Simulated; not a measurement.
Start of a relaxation, 1 H a cell, anchor, over a top Cl site (GaAs, F-43m (No. 216), (1 1 0) face):

```yaml
crystal:
  lattice:
    - [8.02671, 0.00000, 0.00000]
    - [0.00000, 5.67574, 0.00000]
    - [0.00000, 0.00000, 27.06475]
  atoms:
    - { symbol: Ga, position: [0.25000, 0.50000, 0.34235] }
    - { symbol: Ga, position: [0.75000, 0.50000, 0.34235] }
    - { symbol: As, position: [0.50000, 0.25000, 0.34235] }
    - { symbol: As, position: [0.00000, 0.25000, 0.34235] }
    - { symbol: Ga, position: [0.50000, 0.00000, 0.41649] }
    - { symbol: Ga, position: [0.00000, 0.00000, 0.41649] }
    - { symbol: As, position: [0.75000, 0.75000, 0.41649] }
    - { symbol: As, position: [0.25000, 0.75000, 0.41649] }
    - { symbol: Ga, position: [0.75000, 0.50104, 0.49024] }
    - { symbol: Ga, position: [0.25000, 0.50104, 0.49024] }
    - { symbol: As, position: [0.00000, 0.25144, 0.49009] }
    - { symbol: As, position: [0.50000, 0.25144, 0.49009] }
    - { symbol: Ga, position: [0.00000, 0.00932, 0.56560] }
    - { symbol: Ga, position: [0.50000, 0.00932, 0.56560] }
    - { symbol: As, position: [0.25000, 0.76197, 0.56270] }
    - { symbol: As, position: [0.75000, 0.76197, 0.56270] }
    - { symbol: H, position: [0.25000, 0.66226, 0.29523] }
    - { symbol: H, position: [0.75000, 0.66226, 0.29523] }
    - { symbol: H, position: [0.50000, 0.09132, 0.29725] }
    - { symbol: H, position: [0.00000, 0.09132, 0.29725] }
    - { symbol: Cl, position: [0.00000, 0.24312, 0.62998] }
    - { symbol: Cl, position: [0.50000, 0.24312, 0.62998] }
    - { symbol: H, position: [0.25000, 0.60517, 0.60799] }
    - { symbol: H, position: [0.75000, 0.60517, 0.60799] }
    - { symbol: H, position: [0.00000, 0.24312, 0.70720] }
```

Level of theory: DFT PBE+D3(BJ), scalar-relativistic, plane waves, PAW. Settings: cutoff 420 eV, Γ-centred mesh 2×3×1 on the computed 25-atom cell, Gaussian smearing of 0.05 eV; collinear spin. A dipole correction removes the field between periodic images along c.

Atoms 1, 2, 3, 4, 5, 6, 7, 8 (counted from 1) are held. The cell is fixed. Force threshold 0.04 eV/Å.

```csv
step,E − E_final (eV),largest force (eV/Å)
1,0.127,0.290
2,0.091,0.223
3,0.048,0.148
4,0.022,0.086
5,0.009,0.046
6,0.003,0.021
7,0.001,0.012
8,0.000,0.014
9,0.000,0.010
```

Q: What is the final structure?

A:
```
CELL_PARAMETERS angstrom
8.02671 0.00000 0.00000
0.00000 5.67574 0.00000
0.00000 0.00000 27.06475
ATOMIC_POSITIONS crystal
Ga 0.25000 0.50000 0.34235
Ga 0.75000 0.50000 0.34235
As 0.50000 0.25000 0.34235
As 0.00000 0.25000 0.34235
Ga 0.50000 0.00000 0.41649
Ga 0.00000 0.00000 0.41649
As 0.75000 0.75000 0.41649
As 0.25000 0.75000 0.41649
Ga 0.74998 0.50075 0.49021
Ga 0.25002 0.50075 0.49021
As 0.00000 0.25106 0.49015
As 0.50000 0.25106 0.49016
Ga 0.00000 0.00845 0.56559
Ga 0.50000 0.00843 0.56559
As 0.25000 0.76140 0.56278
As 0.75000 0.76140 0.56278
H 0.25002 0.66255 0.29524
H 0.74998 0.66255 0.29524
H 0.50000 0.09120 0.29727
H 0.00000 0.09123 0.29727
Cl 0.00000 0.24461 0.62961
Cl 0.50000 0.24396 0.62973
H 0.24987 0.60535 0.60818
H 0.75013 0.60535 0.60818
H 0.00000 0.33646 0.75048
```

The end is the local minimum or symmetric point that this start leads to. The slab is only 6.0 Å thick, so the energy isn't converged with thickness.

Cost: 1 run of about 19 core-minutes, on Intel Xeon 6975P-C (Granite Rapids) (shared hosts).